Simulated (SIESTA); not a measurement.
# K2Se under changes of volume

One of the cells (37.690 Å³/atom); the others are scaled copies at fixed shape and fractional positions:

```
CELL_PARAMETERS angstrom
0.00000 3.83800 3.83800
3.83800 0.00000 3.83800
3.83800 3.83800 0.00000
ATOMIC_POSITIONS crystal
Se 0.00000 0.00000 0.00000
K 0.75000 0.75000 0.75000
K 0.25000 0.25000 0.25000
```

* Program: SIESTA 5.4.2
* Functional: LDA
* Potentials or basis: PseudoDojo 0.4 standard (LDA files)
* Basis: DZP (energy shift 0.003 Ry; two zetas on semicore shells; d shell added on K)
* Grid cutoff: 800 Ry
* Energy shift: 0.003 Ry
* k mesh: 6 × 6 × 6
* Occupations: fermi-dirac, width 0.05 eV
* Spin: no spin polarisation

| volume (Å³/atom) | energy over the lowest point (meV/atom) | pressure (GPa) | gap on the mesh (eV) |
| --- | --- | --- | --- |
| 35.428 | 0.00 | -0.4 | 2.09 |
| 36.182 | 2.95 | -0.8 | 2.05 |
| 36.936 | 7.51 | -1.1 | 2.00 |
| 37.690 | 13.64 | -1.5 | 1.96 |
| 38.444 | 21.14 | -1.7 | 1.92 |
| 39.197 | 29.86 | -2.0 | 1.88 |
| 39.951 | ? | ? | ? |

Problem. What does the run at 39.951 Å³/atom give?

Solution. Energy over the lowest point 39.74 meV/atom; pressure -2.2 GPa; gap on the mesh 1.84 eV.

Worked out: A Birch-Murnaghan fit of order 3 (a polynomial in V^(-2/3)) to the other rows has its minimum at 34.63 Å³/atom, just outside them, with B0 = V·E''(V) = 19.8 GPa and B' = 3.4. It gives 39.75 meV/atom at 39.951 Å³/atom, against the run's 39.74, and -dE/dV = -2.2 GPa, against -2.2. A straight line through the other rows of the gap, of slope -2.09 eV per unit of ln V, extrapolates to 1.84 eV, against the run's 1.84.

Energies are extrapolated to zero smearing.

Caveats: the basis of atomic orbitals isn't converged, which shifts pressures, moduli and gaps.

A mesh can miss the band edges. Spin-orbit coupling on Se is left out.

Timing: 7 timed runs behind this (LDA single point; inputs of 3 atoms) took 39 to 45 s of wall time each (median 42 s), on one thread of Intel Xeon 6975P-C (Granite Rapids). Launch command of the longest: `siesta K2Se.fdf > K2Se.out 2>&1`. The hosts were shared with other jobs.
